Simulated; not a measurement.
Computed with DFT PBE, scalar-relativistic, plane waves, PAW. All cells share a 420 eV cutoff and Γ-centred k meshes spaced about 0.3 Å⁻¹ or finer (0.25 for metals, 2π included). These runs have no spin polarisation.

Temperature and zero-point effects are left out.

Two relaxed structures of MoS2:

A.

Space group R3m:H (No. 160). a = 3.185 Å, b = 3.185 Å, c = 22.176 Å, α = 90.00°, β = 90.00°, γ = 120.00°
```tsv
atom	site	symmetry	x	y	z
Mo	3a	3m	0.0000	0.0000	0.0000
S	3a	3m	0.3333	0.6667	0.2629
S	3a	3m	0.6667	0.3333	0.0705
```

B.

Space group P-6m2 (No. 187). a = 3.185 Å, b = 3.185 Å, c = 7.709 Å, α = 90.00°, β = 90.00°, γ = 120.00°
```tsv
atom	site	symmetry	x	y	z
Mo	1a	-6m2	0.0000	0.0000	0.0000
S	2i	3m.	0.6667	0.3333	0.2027
```

Task: Which is lower in energy, and by how much?

Result: They are level within the accuracy (under 1 meV/atom apart). A has the 3R molybdenite type, space group R3m (No. 160), 21.6 Å³/atom and a gap of 1.44 eV on its mesh; B has space group P-6m2 (No. 187), 22.6 Å³/atom and a gap of 1.50 eV. Counting S atoms around Mo (those within 1.25 times the shortest such distance or 1.15 times the sum of covalent radii, 1.27 where that leaves under three), A and B both have Mo 6. Both come from trial cells of a structure search. A has the structure into which a cell as deposited in COD relaxes.

Weakly bound directions are ill-defined at this level, which has no dispersion term (R3m, P-6m2), and this can change margins and order among such cells. Kohn–Sham gaps at this level usually fall short of measured ones. Trial moments fell under 0.15 μB along the way in R3m; another start might hold them. With atoms moved at random, A came back. B had no clear such test and can be a saddle point.

Run times: 5 of the runs behind this (PBE cell relaxation; inputs of 3 atoms) took 5.6 to 65 s of wall time each (median 17 s), on one thread of AMD EPYC 9R45 (Zen 5). Launch command: `dft run input.yaml --threads 1 --pin off --max-ram 2560MiB --backend cpu --events-out ev --progress --plain --runs-dir out`. The hosts were shared, and the program was a development build.
